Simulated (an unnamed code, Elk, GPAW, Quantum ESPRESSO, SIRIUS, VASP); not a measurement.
NaI: programs and potentials compared

```
I Na
1.0
     0.00000    3.23640    3.23640
     3.23640    0.00000    3.23640
     3.23640    3.23640    0.00000
I Na
1 1
Direct
  0.50000 0.50000 0.50000
  0.00000 0.00000 0.00000
```

Alike in all runs: task band structure; functional PBE; k mesh 7 × 7 × 7; occupations fermi-dirac, width 0.05 eV; no spin polarisation; no spin-orbit coupling. Pressure is positive in compression and, in plane waves, holds the error of the finite cutoff. Gaps are the smaller of the mesh's and the band path's.

```
                                                 program and potentials  plane-wave cutoff (eV)                                   notes  band gap (eV)  pressure (GPa)
           SIRIUS, all-electron FP-LAPW (ZORA valence), apw+lo standard                       -                                       -           3.64               -
                                               Elk, all-electron APW+lo                       -                                       -           3.65               -
                                   VASP, PBE PAW files I, Na_pv, 520 eV                     520  7 valence electrons an atom on average           3.64            0.43
SIRIUS, all-electron FP-LAPW (Koelling-Harmon valence), apw+lo standard                       -                                       -           3.64               -
                             VASP, PBE PAW files I_GW, Na_sv_GW, 550 eV                     550  8 valence electrons an atom on average           3.64            0.18
                             GPAW, GPAW PAW data sets (gpaw-data 1.2.1)                     800  7 valence electrons an atom on average           3.66            0.44
                        unnamed, all-electron LAPW, scalar-relativistic                       -                                       -           3.64            0.43
                                      VASP, PBE PAW files I, Na, 500 eV                     500  4 valence electrons an atom on average           3.63            0.23
                     Quantum ESPRESSO, PseudoDojo 0.4.1 SR PBE standard                    1197  8 valence electrons an atom on average           3.64            0.42
```

The band gap spans 3.63 (VASP, PBE PAW files I, Na, 500 eV) to 3.66 eV (GPAW, GPAW PAW data sets (gpaw-data 1.2.1)), with all-electron results at 3.64 to 3.65. The pressure spans 0.18 (VASP, PBE PAW files I_GW, Na_sv_GW, 550 eV) to 0.44 GPa (GPAW, GPAW PAW data sets (gpaw-data 1.2.1)), with all-electron results at 0.43. Spin-orbit coupling, left out here, moves the band edges of heavy atoms.

The functional is the same throughout but for its coding, so the spread measures potentials, basis and numerics; runs on potential files found faulty are left out.

Wall times with 2 atoms in the input: PBE band structure in the unnamed code, 6.8 s on one thread. The hosts were shared with other jobs. The unnamed code was a development build. Quantum ESPRESSO was version 7.5.
